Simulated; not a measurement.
## What moves the field gradients of ZrO2?

Cell of run 1: an entry of the Crystallography Open Database (COD), taken as it stands.

```
Zr O
1.0
     5.26000    0.00000    0.00000
     0.00000    5.06800    0.00000
     0.00000    0.00000    5.07700
Zr O
4 8
Direct
  0.97000 0.73300 0.75000
  0.03000 0.26700 0.25000
  0.47000 0.26700 0.75000
  0.53000 0.73300 0.25000
  0.63900 0.93200 0.89400
  0.36100 0.06800 0.39400
  0.13900 0.06800 0.89400
  0.86100 0.93200 0.39400
  0.77100 0.46300 0.00000
  0.22900 0.53700 0.50000
  0.27100 0.53700 0.00000
  0.72900 0.46300 0.50000
```

Atom numbers follow the list; atoms alike are taken as one site, whose name carries the number of the first.

Relaxed positions (PBE, cell held):

```
CELL_PARAMETERS angstrom
5.26000 0.00000 0.00000
0.00000 5.06800 0.00000
0.00000 0.00000 5.07700
ATOMIC_POSITIONS crystal
Zr 0.96898 0.73294 0.75353
Zr 0.03102 0.26706 0.25353
Zr 0.46898 0.26706 0.75353
Zr 0.53102 0.73294 0.25353
O 0.63148 0.92870 0.88941
O 0.36852 0.07130 0.38941
O 0.13148 0.07130 0.88941
O 0.86852 0.92870 0.38941
O 0.76717 0.46096 0.00106
O 0.23283 0.53904 0.50106
O 0.26717 0.53904 0.00106
O 0.73283 0.46096 0.50106
```

All runs are DFT with the program (plane waves and PAW, scalar-relativistic unless spin–orbit coupling is named, Γ-centred meshes, Fermi–Dirac smearing where given) in this cell.

Run 1: PBE, gradients read without the response of the cores, atoms as given; 420 eV, 4×5×5 k-points, smearing 0.02 eV.
Run 2: PBE, gradients read without the response of the cores, atoms relaxed; 420 eV, 4×5×5 k-points, smearing 0.02 eV.
Run 3: r2SCAN, gradients read without the response of the cores, at the relaxed atoms; 500 eV, 4×5×5 k-points, smearing 0.02 eV.
Run 4: LDA, gradients read without the response of the cores, at the relaxed atoms; 420 eV, 4×5×5 k-points, smearing 0.02 eV; the PAW files are those made for PBE.

Q: What does each run give, and what moves the gradients most?

A: 

| run | Zr V_zz (η) | O5 V_zz (η) | O9 V_zz (η) |
| --- | --- | --- | --- |
| 1 | -4.37 (0.88) | -2.43 (0.60) | 2.04 (0.13) |
| 2 | 4.42 (0.83) | -2.61 (0.63) | 2.13 (0.24) |
| 3 | 4.49 (0.82) | -2.70 (0.65) | 2.27 (0.23) |
| 4 | 4.50 (0.82) | -2.38 (0.80) | 2.15 (0.20) |

V_zz in 10²¹ V/m². Against run 1, the gradient tensors on these sites move by at most 1.48 in run 2 (Zr), 1.47 in run 3 (Zr), 1.47 in run 4 (Zr). Taken one at a time, the positions of the atoms (as given or relaxed) move the tensors on these sites by up to 1.48 (largest principal value of the change, on Zr), the functional (between the two that differ most) by 0.35 (O5). On some sites the largest principal value moves to another axis from run to run, and the sign of V_zz can flip with it.

Without spin–orbit coupling (the program notes it for Zr) the gradients can shift by some per cent, and by up to a factor of two, as the program warns. The cell isn't the equilibrium one in runs 1, 2, 4 (calculated pressure 6, 6, -7 GPa), and the entry's cell may itself be off.

Timing: 4 timed runs behind this (inputs of 12 atoms) took 6.8 to 23 s of wall time each, on one thread of AMD EPYC 9R45 (Zen 5). Launch command: `dft run input.yaml --threads 1 --pin off --max-ram 3072MiB --backend cpu --events-out ev --progress --plain --runs-dir out`. The hosts were shared with other jobs. The program was a development build.
